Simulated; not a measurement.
## InSb: Electric field gradients

The cell is an entry of the Crystallography Open Database (COD) whose atoms were relaxed with PBE, the cell held.

```cif
data_structure
_symmetry_space_group_name_H-M 'P 1'
_symmetry_Int_Tables_number 1
_cell_length_a 5.3570
_cell_length_b 5.7120
_cell_length_c 3.0630
_cell_angle_alpha 90.000
_cell_angle_beta 90.000
_cell_angle_gamma 90.000
_cell_volume 93.73
loop_
_atom_site_label
_atom_site_type_symbol
_atom_site_fract_x
_atom_site_fract_y
_atom_site_fract_z
_atom_site_occupancy
In1 In 0.00000 0.00000 0.17224 1
In2 In 0.50000 0.50000 0.82776 1
Sb3 Sb 0.50000 0.00000 0.71496 1
Sb4 Sb 0.00000 0.50000 0.28504 1
```

Atom numbers follow the list; atoms alike are taken as one site, whose name carries the number of the first.

Method: Kohn–Sham DFT, PBE, plane waves and PAW, scalar-relativistic, 420 eV cutoff, Γ-centred 9×8×15 k-points, Fermi–Dirac smearing 0.05 eV.

V_zz is the principal component of the electric field gradient with the largest magnitude, η = (V_xx − V_yy)/V_zz and C_Q = eQV_zz/h.

115In: I = 9/2, Q = 772.0 mb; Sb-121: I = 5/2, Q = -543.0 mb. Q values from Pyykkö, Mol. Phys. 116, 1328 (2018).

(1) Give the quadrupolar parameters of the distinct sites.

Results:

(1) 

| site | atoms (order as listed) | first shell | V_xx, V_yy, V_zz (10²¹ V/m²) | η | C_Q (MHz) |
| --- | --- | --- | --- | --- | --- |
| In | 1, 2 | 6 Sb at 2.88–3.15 Å, 2 In at 3.06 Å | 1.83, 3.83, -5.66 | 0.35 | -106 |
| Sb | 3, 4 | 6 In at 2.88–3.15 Å, 2 Sb at 3.06 Å; also 2 In at 3.94 Å | -0.31, -11.72, 12.03 | 0.95 | -158 |

At this cell the PBE pressure is 14 GPa, so with PBE the cell would grow if it were relaxed. The entry's cell may itself be off. The run finds no gap above 0.1 eV (a metal, or nearly one), so the gradients can move by 10 % or more with the k-mesh. Without spin–orbit coupling (the program notes it for In and Sb) the gradients can shift by some per cent, and by up to a factor of two, as the program warns. With these PAW files V_zz is typically within 2 to 3 % of all-electron values, but misses above 10 % occur on Sb. Where η is near 1 the sign of V_zz means little.

The relaxation (5 steps) took 2.3 min of wall time (2.3 min of CPU time) and 0.9 GiB at its peak, on 1 thread of Intel Xeon Platinum 8259CL CPU @ 2.50GHz (Skylake/Cascade Lake) (x86_64; 16 cores open to the job, memory cap 3.0 GiB, no GPU), a shared host with a load of 0.4 a core.
